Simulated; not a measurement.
SnSeS:

```
Sn Se S
1.0
     3.76020    0.00000    0.00000
    -1.88010    3.25643    0.00000
     0.00000    0.00000    6.36403
Sn Se S
1 1 1
Cartesian
  0.0000 2.1710 0.0487
  0.0000 0.0000 4.8221
  1.8801 1.0855 1.4933
```

The cell comes from a database or a generator and needn't be the stable form of this composition.

Base run:

- Program: an electronic-structure code
- Functional: PBEsol
- Potentials or basis: all-electron LAPW, scalar-relativistic
- Cutoff: 236 eV
- Density cutoff: 945 eV
- Basis error allowed: 0.002 eV/atom
- k mesh: 8 × 8 × 4
- Occupations: fermi-dirac, width 0.05 eV
- Spin: no spin polarisation

Its results: band gap on the k mesh 0.93 eV, indirect (least direct gap 1.32 eV); pressure -0.7 GPa; largest force 0.049 eV/Å.

Question: The run is repeated on the same cell with these changes: k mesh from 8 × 8 × 4 to 5 × 5 × 2; occupations from fermi-dirac, width 0.05 eV to fermi-dirac, width 0.03 eV. What comes out?

Answer: Band gap on the k mesh 1.11 eV, indirect (least direct gap 1.31 eV); pressure -0.6 GPa; largest force 0.041 eV/Å.

Caveats: some runs use coarse meshes; spin-orbit coupling is left out, which moves the levels of the heavy elements; this functional lacks dispersion, which binds the layers, so the pressure and a relaxed spacing across them are unreliable; an odd mesh through Γ misses points on the zone boundary, where band edges often lie (some runs).

Not every run made on this cell is shown here.

Wall time of the runs with 3 atoms in the input: PBEsol single point, 6.1 s; PBEsol band structure, 25 s. They ran on 2 threads of Arm Neoverse V1. Launch command of the longer: `dft run input.yaml --threads 2 --pin off --max-ram 6144MiB --backend cpu --events-out ev --progress --plain --runs-dir out`. This isn't a like-for-like benchmark. The hosts were shared with other jobs. The program was a development build.
